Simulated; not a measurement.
Crystal: HgTe (Coloradoite).

```
Hg Te
1.0
     0.00000    3.21450    3.21450
     3.21450    0.00000    3.21450
     3.21450    3.21450    0.00000
Hg Te
1 1
Cartesian
  0.0000 0.0000 0.0000
  4.8217 4.8217 4.8217
```

* Program: an electronic-structure code
* Task: relaxation of cell and atoms
* Functional: BLYP
* Potentials or basis: all-electron LAPW, scalar-relativistic
* Basis error allowed: 0.001 eV/atom
* k mesh: 7 × 7 × 7
* Occupations: fermi-dirac, width 0.05 eV
* Spin: no spin polarisation

At the start: volume 33.22 Å³/atom.

Question: Where does the relaxation end?

Answer: Over 5 steps the energy falls by 135.8 meV/atom and the volume is 39.93 Å³/atom (+20.2 %); space group F-43m (No. 216, to 0.05 Å).

Step by step:
| step | energy change (eV) | largest force (eV/Å) | volume (Å³) |
| --- | --- | --- | --- |
| 1 | 0.0000 | 0.0000 | 66.43 |
| 2 | -0.2600 | 0.0000 | 76.63 |
| 3 | -0.2706 | 0.0000 | 78.83 |
| 4 | -0.2717 | 0.0000 | 79.86 |
| 5 | -0.2717 | 0.0000 | 79.86 |

Final structure:
```yaml
crystal:
  lattice:
    - [0.00000, 3.41799, 3.41799]
    - [3.41799, 0.00000, 3.41799]
    - [3.41799, 3.41799, 0.00000]
  atoms:
    - { symbol: Hg, position: [0.00000, 0.00000, 0.00000] }
    - { symbol: Te, position: [0.75000, 0.75000, 0.75000] }
```

Caveat: the volume moved by over 15 %; the volume moved by +20 % from the deposited cell, more than functionals usually miss.

Cost: the BLYP cell relaxation behind this (2 atoms in its input) took 54 s (wall time) on one thread of Arm Neoverse V2, with a peak memory of 0.32 GiB. The command was `dft run input.yaml --threads 1 --pin off --max-ram 3072MiB --backend cpu --events-out ev --progress --plain --runs-dir out`. The host was shared, and the program was a development build.
